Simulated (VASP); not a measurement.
# Al2O3 (P2_1/c) in VASP: electric field gradients with PBE

Aim: the electric field gradients of Al2O3 with PBE.

Program: VASP 6.6.1. These are calculated values, not measurements. Logs are shortened: lines on timing, memory, paths and dates and some standing lists are left out, and cuts for length are marked.

## (1) The crystal as given

The structure is monoclinic, space group P2_1/c (No. 14). Conventional cell: a = 3.157 Å, b = 12.017 Å, c = 5.203 Å, α = 90.00°, β = 105.55°, γ = 90.00°. Al (site symmetry 1) is surrounded by 5 O at 1.80 to 2.05 Å. Al (site symmetry 1) has 5 O at 1.80 to 1.98 Å as nearest neighbours. O (site symmetry 1) is surrounded by 3 Al at 1.80 to 1.83 Å. Around O (site symmetry 1) lie 3 Al at 1.82 to 1.86 Å. Around O (site symmetry 1) lie 4 Al at 1.81 to 2.05 Å.

The cell comes from a database or a generator and needn't be the stable form of this composition.

## (2) Electric field gradients, PBE

File INCAR:

```
  PREC = Accurate
  ENCUT = 520
  EDIFF = 1E-8
  ISMEAR = -1
  SIGMA = 0.02
  LREAL = Auto
  LASPH = True
  NELM = 100
  ALGO = Fast
  ISIF = 2
  LWAVE = False
  LCHARG = False
  GGA = PE
  LEFG = True
  NBANDS = 64
```

File KPOINTS:

```
regular mesh
0
Gamma
  8 2 5
```

File POSCAR:

```
Al2O3
1.0
    3.1569519992      0.0000000000      0.0000000000
    0.0000000000     12.0166570100      0.0000000000
   -1.3950799349      0.0000000000      5.0120095946
Al O
8 12
Direct
    0.5802465300      0.8342206100      0.1580589700
    0.8189396900      0.5667866500      0.1780683200
    0.1810603100      0.0667866500      0.3219316800
    0.4197534700      0.3342206100      0.3419410300
    0.5802465300      0.6657793900      0.6580589700
    0.8189396900      0.9332133500      0.6780683200
    0.1810603100      0.4332133500      0.8219316800
    0.4197534700      0.1657793900      0.8419410300
    0.0183460200      0.8737524300      0.0060725300
    0.5963683400      0.6944494300      0.0056646200
    0.6731150300      0.9920651300      0.3098719500
    0.3268849700      0.4920651300      0.1901280500
    0.9816539800      0.3737524300      0.4939274700
    0.4036316600      0.1944494300      0.4943353800
    0.5963683400      0.8055505700      0.5056646200
    0.0183460200      0.6262475700      0.5060725300
    0.6731150300      0.5079348700      0.8098719500
    0.3268849700      0.0079348700      0.6901280500
    0.4036316600      0.3055505700      0.9943353800
    0.9816539800      0.1262475700      0.9939274700
```

Potentials or basis: VASP PAW PBE potentials, release 64 (Al, O).

The run is started by

```
> cat potpaw_PBE.64/Al/POTCAR potpaw_PBE.64/O/POTCAR > POTCAR
> mpirun -np 1 vasp_std > vasp.out
```

OUTCAR:

```text
PREC = Accurate
   ENCUT = 520
   EDIFF = 1E-8
   ISMEAR = -1
   LREAL = Auto
   LASPH = True
   NELM = 100
   ISIF = 2
   GGA = PE

 ion  position               nearest neighbor table
   1  0.580  0.834  0.158-   9 1.80  15 1.83   9 1.83  10 1.86  11 2.05   6 2.87   6 3.04   6 3.20
                             3 3.27   5 3.30   5 3.30   2 3.30   3 3.36
   2  0.819  0.567  0.178-  16 1.80  12 1.81  10 1.82  12 1.82  17 1.98   7 2.84   5 2.87   7 2.91
                             5 3.04   5 3.20   4 3.27   1 3.30   4 3.36
   3  0.181  0.067  0.322-  20 1.80  11 1.81  14 1.82  11 1.82  18 1.98   6 2.84   8 2.87   6 2.91
                             8 3.04   8 3.20   1 3.27   4 3.30   1 3.36
   4  0.420  0.334  0.342-  13 1.80  19 1.83  13 1.83  14 1.86  12 2.05   7 2.87   7 3.04   7 3.20
                             2 3.27   8 3.30   8 3.30   3 3.30   2 3.36
   5  0.580  0.666  0.658-  16 1.80  10 1.83  16 1.83  15 1.86  17 2.05   2 2.87   2 3.04   2 3.20
                             7 3.27   1 3.30   1 3.30   6 3.30   7 3.36
   6  0.819  0.933  0.678-   9 1.80  18 1.81  15 1.82  18 1.82  11 1.98   3 2.84   1 2.87   3 2.91
                             1 3.04   1 3.20   8 3.27   5 3.30   8 3.36
   7  0.181  0.433  0.822-  13 1.80  17 1.81  19 1.82  17 1.82  12 1.98   2 2.84   4 2.87   2 2.91
                             4 3.04   4 3.20   5 3.27   8 3.30   5 3.36
   8  0.420  0.166  0.842-  20 1.80  14 1.83  20 1.83  19 1.86  18 2.05   3 2.87   3 3.04   3 3.20
                             6 3.27   4 3.30   4 3.30   7 3.30   6 3.36
   9  0.018  0.874  0.006-   6 1.80   1 1.80   1 1.83
  10  0.596  0.694  0.006-   2 1.82   5 1.83   1 1.86
  11  0.673  0.992  0.310-   3 1.81   3 1.82   6 1.98   1 2.05
  12  0.327  0.492  0.190-   2 1.81   2 1.82   7 1.98   4 2.05
  13  0.982  0.374  0.494-   7 1.80   4 1.80   4 1.83
  14  0.404  0.194  0.494-   3 1.82   8 1.83   4 1.86
  15  0.596  0.806  0.506-   6 1.82   1 1.83   5 1.86
  16  0.018  0.626  0.506-   2 1.80   5 1.80   5 1.83
  17  0.673  0.508  0.810-   7 1.81   7 1.82   2 1.98   5 2.05
  18  0.327  0.008  0.690-   6 1.81   6 1.82   3 1.98   8 2.05
  19  0.404  0.306  0.994-   7 1.82   4 1.83   8 1.86
  20  0.982  0.126  0.994-   3 1.80   8 1.80   8 1.83

  LATTYP: Found a simple monoclinic cell.
 ALAT       =     3.1569519992
 B/A-ratio  =     3.8064110614
 C/A-ratio  =     1.6479649739
 COS(beta)  =    -0.2681532944

  Lattice vectors:

 A1 = (   3.1569519992,   0.0000000000,   0.0000000000)
 A2 = (   0.0000000000,  12.0166570100,   0.0000000000)
 A3 = (  -1.3950799349,   0.0000000000,   5.0120095946)

Analysis of symmetry for initial positions (statically):
=====================================================================
 Subroutine PRICEL returns:
 Original cell was already a primitive cell.

 Routine SETGRP: Setting up the symmetry group for a
 simple monoclinic supercell.

 Subroutine GETGRP returns: Found  4 space group operations
 (whereof  2 operations were pure point group operations)
 out of a pool of  4 trial point group operations.

The static configuration has the point symmetry S_2 .
 The point group associated with its full space group is C_2h.

Analysis of symmetry for dynamics (positions and initial velocities):
=====================================================================
 Subroutine PRICEL returns:
 Original cell was already a primitive cell.

 Routine SETGRP: Setting up the symmetry group for a
 simple monoclinic supercell.

 Subroutine GETGRP returns: Found  4 space group operations
 (whereof  2 operations were pure point group operations)
 out of a pool of  4 trial point group operations.

The dynamic configuration has the point symmetry S_2 .
 The point group associated with its full space group is C_2h.

 Subroutine INISYM returns: Found  4 space group operations
 (whereof  2 operations are pure point group operations),
 and found     1 'primitive' translations

----------------------------------------------------------------------------------------

                                     Primitive cell

  volume of cell :     190.1356
[... 134 lines left out ...]
   TEBEG  =    0.0;   TEEND  =   0.0 temperature during run
   PSTRESS=    0.0 pullay stress
   NELECT =      96.0000    total number of electrons
   NUPDOWN=      -1.0000    fix difference up-down
   EMIN   =  10.00;   EMAX   =-10.00  energy-range for DOS
   EFERMI =   0.00;   METHOD = LEGACY
   ISMEAR =    -1;   SIGMA  =   0.02  broadening in eV -4-tet -1-fermi 0-gaus
   EFERMI_NEDOS =   21; number of points for ismear=-14 and -15
   IALGO  =     68    algorithm
   IMIX   =      4    mixing-type and parameters
     AMIX     =   0.40;   BMIX     =  1.00
     AMIX_MAG =   1.60;   BMIX_MAG =  1.00
  volume/ion in A,a.u.               =       9.51        64.15
  Fermi-wavevector in a.u.,A,eV,Ry     =   1.303599  2.463445 23.121342  1.699371
  Thomas-Fermi vector in A             =   2.434591
   LORBIT       =      0    0 simple, 1 ext, 2 COOP (PROOUT), +10 PAW based schemes
   GGA     = PE    functional components
   LHFCALC =     F    Hartree Fock is set to
   AEXX    =    0.0000 exact exchange contribution
   IVDW    =     0    specifies the selected vdW correction
   LEPSILON=     F    determine dielectric tensor
   LRPA    =     F    only Hartree local field effects (RPA)
 non-spin polarized calculation
 RMM-DIIS sequential band-by-band and
  energy-cutoff  :      520.00
  volume of cell :      190.14
 maximum number of plane-waves:      5146
   NGX = 11   NGY = 45   NGZ = 19

 number of electron      96.0000010 magnetization

 Free energy of the ion-electron system (eV)
  ---------------------------------------------------
  ext. energy  EPLUGINS =         0.00000000
  ---------------------------------------------------
  free energy    TOTEN  =      -148.05692503 eV

  energy without entropy =     -148.05692503  energy(sigma->0) =     -148.05692503

 E-fermi :   5.8440     XC(G=0): -11.0001

 val. band max:        5.3213389662   @ k =   0.0000   0.0000   0.0000
 cond. band min:       9.7719544282   @ k =   0.0000   0.0000   0.0000
 fundamental gap:      4.4506154620
 Fermi energy:         5.8440063365

 k-point     1 :       0.0000    0.0000    0.0000
  band No.  band energies     occupation
      1     -13.9508      2.00000
      2     -13.7433      2.00000
      3     -12.9283      2.00000
      4     -12.2002      2.00000
      5     -12.1290      2.00000
      6     -11.9538      2.00000
[... 1501 lines left out ...]
     59      15.8405      0.00000
     60      15.8418      0.00000

 [... further k-points ...]

 [bands above 60 left out]

------------------------ aborting loop because EDIFF is reached ----------------------------------------

  FORCE on cell =-STRESS in cart. coord.  units (eV):
  Direction    XX          YY          ZZ          XY          YZ          ZX
  --------------------------------------------------------------------------------------
  -------------------------------------------------------------------------------------
  Total        8.3874183      7.8012785      8.3373003      0.0000000      0.0000000     -0.0831171
  in kB       70.6765506     65.7374456     70.2542319      0.0000000      0.0000000     -0.7003862
  external PRESSURE =      68.8894093 kB  Pullay stress =       0.0000000 kB

 VOLUME and BASIS-vectors are now :
 -----------------------------------------------------------------------------
  energy-cutoff  :      520.00
  volume of cell :      190.14
      direct lattice vectors                 reciprocal lattice vectors
     3.156951999  0.000000000  0.000000000     0.316761231  0.000000000  0.088169671
     0.000000000 12.016657010  0.000000000     0.000000000  0.083217820  0.000000000
    -1.395079935  0.000000000  5.012009595     0.000000000  0.000000000  0.199520767

 POSITION                                       TOTAL-FORCE (eV/Angst)
 -----------------------------------------------------------------------------------
      1.61131     10.02454      0.79219         0.046905     -0.045241      0.023485
      2.33693      6.81088      0.89248         0.064802      0.014709      0.024671
      0.12248      0.80255      1.61352        -0.064802      0.014709     -0.024671
      0.84811      4.01621      1.71381        -0.046905     -0.045241     -0.023485
      0.91377      8.00044      3.29820         0.046905      0.045241      0.023485
      1.63939     11.21410      3.39848         0.064802     -0.014709      0.024671
[... 12 lines left out ...]
     -0.11293      3.67170      4.98362         0.097836     -0.041003      0.008131
      1.71243      1.51707      4.98157        -0.011037     -0.015576     -0.011042
 -----------------------------------------------------------------------------------
    total drift:                                0.000000     -0.000000     -0.000000

  FREE ENERGIE OF THE ION-ELECTRON SYSTEM (eV)
  ---------------------------------------------------
  free  energy   TOTEN  =      -148.0569250311 eV

  energy  without entropy=     -148.0569250311  energy(sigma->0) =     -148.05692503

 Electric field gradients (V/A^2)
---------------------------------------------------------------------
 ion       V_xx      V_yy      V_zz      V_xy      V_xz      V_yz
---------------------------------------------------------------------
   1     -10.698    12.084    -1.386     2.981    12.025    -0.912
   2      -3.914     5.212    -1.299     8.602   -10.087    -6.566
   3      -3.914     5.212    -1.299    -8.602   -10.087     6.566
   4     -10.698    12.084    -1.386    -2.981    12.025     0.912
   5     -10.698    12.084    -1.386    -2.981    12.025     0.912
   6      -3.914     5.212    -1.299    -8.602   -10.087     6.566
[... 12 lines left out ...]
  19     -27.629     4.306    23.324   -27.556   -12.163     1.227
  20      40.021   -56.047    16.026   -10.805     0.599   -36.255
---------------------------------------------------------------------

 Electric field gradients after diagonalization (V/A^2)
 (convention: |V_zz| > |V_xx| > |V_yy|)
----------------------------------------------------------------------
 ion       V_xx      V_yy      V_zz     asymmetry (V_yy - V_xx)/ V_zz
----------------------------------------------------------------------
   1      12.519     6.701   -19.220       0.303
   2     -13.128    -4.004    17.132       0.533
   3     -13.128    -4.004    17.132       0.533
   4      12.519     6.701   -19.220       0.303
   5      12.519     6.701   -19.220       0.303
   6     -13.128    -4.004    17.132       0.533
[... 12 lines left out ...]
  19      29.906    15.063   -44.969       0.330
  20      42.754    29.224   -71.978       0.188
----------------------------------------------------------------------

           NMR quadrupolar parameters

 Cq : quadrupolar parameter    Cq=e*Q*V_zz/h
 eta: asymmetry parameters     (V_yy - V_xx)/ V_zz
 Q  : nuclear electric quadrupole moment in mb (millibarn)
----------------------------------------------------------------------
 ion       Cq(MHz)       eta       Q (mb)
----------------------------------------------------------------------
   1      -0.046       0.303       1.000
   2       0.041       0.533       1.000
   3       0.041       0.533       1.000
   4      -0.046       0.303       1.000
   5      -0.046       0.303       1.000
   6       0.041       0.533       1.000
[... 12 lines left out ...]
  19      -0.109       0.330       1.000
  20      -0.174       0.188       1.000
----------------------------------------------------------------------
```

Run time: 8.9 min. Hardware: 1 thread of Intel Xeon Platinum 8488C (Sapphire Rapids), shared host; peak memory 0.47 GiB.

What came out:

| Quantity | Value |
| --- | --- |
| Free energy | -148.0569 eV |
| Pressure | 6.9 GPa |
| Largest force | 0.142 eV/Å |
| Band gap on the k mesh | 4.45 eV, direct |

Forces on the atoms (eV/Å):
```
Al   0.047 -0.045  0.023
Al   0.065  0.015  0.025
Al  -0.065  0.015 -0.025
Al  -0.047 -0.045 -0.023
Al   0.047  0.045  0.023
Al   0.065 -0.015  0.025
Al  -0.065 -0.015 -0.025
Al  -0.047  0.045 -0.023
O    0.011  0.016  0.011
O   -0.098  0.041 -0.008
O    0.020 -0.049 -0.132
O   -0.020 -0.049  0.132
O   -0.011  0.016 -0.011
O    0.098  0.041  0.008
O   -0.098 -0.041 -0.008
O    0.011 -0.016  0.011
O    0.020  0.049 -0.132
O   -0.020  0.049  0.132
O    0.098 -0.041  0.008
O   -0.011 -0.016 -0.011
```

Stress tensor (GPa, compression positive):
```
 7.07  0.00 -0.07
 0.00  6.57  0.00
-0.07  0.00  7.03
```

Levels at points of the mesh, in eV from the valence-band top:
```
           k point  band 44  band 45  band 46  band 47  band 48  band 49  band 50  band 51  band 52  band 53
(0.00, 0.00, 0.00)    -0.49    -0.44    -0.38    -0.23     0.00     4.45     6.07     6.36     7.53     8.01
(0.50, 0.00, 0.00)    -1.08    -0.60    -0.41    -0.38    -0.37     7.87     7.89     8.05     8.43     8.43
(0.00, 0.50, 0.00)    -0.53    -0.44    -0.44    -0.23    -0.23     5.03     5.03     7.31     7.31     7.88
(0.50, 0.50, 0.00)    -1.35    -0.51    -0.51    -0.36    -0.36     7.87     7.87     8.16     8.16     8.56
```

Electric field gradients, principal values (V/Å²):
```tsv
atom	Vxx	Vyy	Vzz
1 Al	6.701	12.519	-19.220
2 Al	-4.004	-13.128	17.132
3 Al	-4.004	-13.128	17.132
4 Al	6.701	12.519	-19.220
5 Al	6.701	12.519	-19.220
6 Al	-4.004	-13.128	17.132
7 Al	-4.004	-13.128	17.132
8 Al	6.701	12.519	-19.220
9 O	29.224	42.754	-71.978
10 O	15.063	29.906	-44.969
11 O	13.313	19.169	-32.481
12 O	13.313	19.169	-32.481
13 O	29.224	42.754	-71.978
14 O	15.063	29.906	-44.969
15 O	15.063	29.906	-44.969
16 O	29.224	42.754	-71.978
17 O	13.313	19.169	-32.481
18 O	13.313	19.169	-32.481
19 O	15.063	29.906	-44.969
20 O	29.224	42.754	-71.978
```
